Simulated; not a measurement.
# YSi$_{2}$Ir$_{2}$: experiment and calculation

**Measured values to compare with.**

“Superconductivity in the YIr2Si2 and LaIr2Si2 Polymorphs”, 2012, arxiv:1205.6667 reports, for a powder of YSi2Ir2 at 300 K: lattice constant a 4.0938 ± 0.0002 Å; lattice constant c 9.6856 ± 0.0007 Å.

The runs below are set against these values where they give the same quantity.

All numbers below come from DFT PBEsol, scalar-relativistic, plane waves, PAW.

Plane waves to 420 eV, a k mesh through Γ of 10×10×4 on the computed 10-atom cell and Gaussian smearing (0.10 eV); no spin polarisation.

Relaxed structure, symmetry kept:

```cif
data_structure
_symmetry_space_group_name_H-M 'P4/nmm:1'
_symmetry_Int_Tables_number 129
_cell_length_a 4.0909
_cell_length_b 4.0909
_cell_length_c 9.7712
_cell_angle_alpha 90.000
_cell_angle_beta 90.000
_cell_angle_gamma 90.000
_cell_volume 163.52
loop_
_atom_site_label
_atom_site_type_symbol
_atom_site_symmetry_multiplicity
_atom_site_Wyckoff_symbol
_atom_site_fract_x
_atom_site_fract_y
_atom_site_fract_z
_atom_site_occupancy
Y1 Y 2 c 0.50000 0.00000 0.25395 1
Si1 Si 2 b 0.00000 0.00000 0.50000 1
Si2 Si 2 c 0.50000 0.00000 0.86888 1
Ir1 Ir 2 a 0.00000 0.00000 0.00000 1
Ir2 Ir 2 c 0.50000 0.00000 0.62847 1
```

```json
{"Space group": "P4/nmm (No. 129)", "Volume per atom": "16.35 Å³", "Formation energy from the elements' standard states (uncorrected)": "-1.097 eV/atom", "Kohn–Sham band gap": "none (metal)", "Density of states at the Fermi level": "5.25 states/eV per cell", "Löwdin character within 0.5 eV of the Fermi level": "Ir 5d 31 %, Y 4d 30 %, Si 3p 27 %, unprojected 6 %", "Bulk modulus": "195 GPa", "Its pressure derivative": "4.5", "Bader charges (e)": "Y (2 in the cell) 1.70, Si (2 in the cell) 1.09, Si (2 in the cell) 1.08, Ir (2 in the cell) -1.44, Ir (2 in the cell) -2.43"}
```

Spin-orbit coupling is left out, which matters for the bands of heavy elements.

Measured lattice constant a of YSi2Ir2: 4.0938 Å (300 K; powder; the paper above). This calculation gives 4.091 Å (-0.1 %). Measured lattice constant c of YSi2Ir2: 9.6856 Å (300 K; powder; the paper above). This calculation gives 9.771 Å (+0.9 %). The calculation is for 0 K without zero-point motion.

Cost: 6 runs of about 27 core-minutes in all, on Arm Neoverse V1 (shared hosts).